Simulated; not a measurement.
BPO4 (started from an entry of an open crystallographic database), relaxed with r2SCAN: it is tetragonal, I-4 (No. 82); a = 4.352 Å, c = 6.658 Å in the conventional setting, 10.51 Å³ an atom. Around B lie 4 O at 1.46 Å; around P lie 4 O at 1.53 Å; around O lie 1 B at 1.46 Å and 1 P at 1.53 Å. The primitive cell holds 6 atoms in 63.04 Å³. No spin polarisation and no zero-point or thermal motion.

Computed values: PBE gives a gap of 7.56 eV and PBE0 (25 % exact exchange) 10.29 eV; one over PBE's mean ε∞ is 0.381. HSE06 (6×6×6) gives a least gap of 9.52 eV and a least direct gap of 9.75 eV. PBEsol's static dielectric constant, on its own cell and averaged over directions, is 4.9.

Q: What is the density?

A: The cell holds 1 B, 1 P, 4 O: M = 1×10.810 + 1×30.974 + 4×15.999 = 105.78 u in V = 63.04 Å³. ρ = 1.66054 × M/V = 1.66054 × 105.78/63.04 = 2.786 g/cm³, for the static r2SCAN lattice.

Q: Taking the gap as linear in the share of unscreened exchange, estimate the gap of the hybrid whose share is 1/ε∞.

A: The slope is (10.29 − 7.56)/0.25 = 10.92 eV per unit share, so E_g ≈ 7.56 + 10.92 × 0.381 = 11.72 eV. The run with that share gives 11.74 eV (6×6×6 mesh), +0.02 eV from the straight line.

Q: At what wavelength does absorption set in by HSE06, excitons left aside?

A: λ = 1239.84 eV nm/E: 130 nm for the least gap, where it needs phonons and is weak, and 127 nm for direct transitions. That lies in the ultraviolet, so by this gap the crystal is transparent to visible light.

Q: As a gate dielectric 2 nm thick, what equivalent oxide thickness and capacitance would it have, with 3.9 for amorphous SiO₂?

A: EOT = t × 3.9/κ = 2 × 3.9/4.9 = 1.59 nm; C/A = ε₀κ/t = 8.854 × 4.9/2 = 21.7 fF/µm². This takes the ideal crystal's mean κ, without interface layers; the tensor is anisotropic (4.8, 4.8, 5.2), so an oriented film differs.

Run times: 10 timed runs behind this needed 3.8 s to 2.1 min of wall time each (median 52 s), on 4 threads of Intel Xeon Platinum 8259CL (Skylake/Cascade Lake). Among them: PBE band structure (6 atoms), 6 s; PBEsol relaxation (6 atoms), 28 s; PBE relaxation (6 atoms), 30 s; PBEsol phonon run, 62 s; PBE0 single point (6 atoms), 1.7 min; HSE06 single point (6 atoms), 1.8 min. This isn't a like-for-like benchmark. The hosts were shared, so the times are rough. The program was a development build.
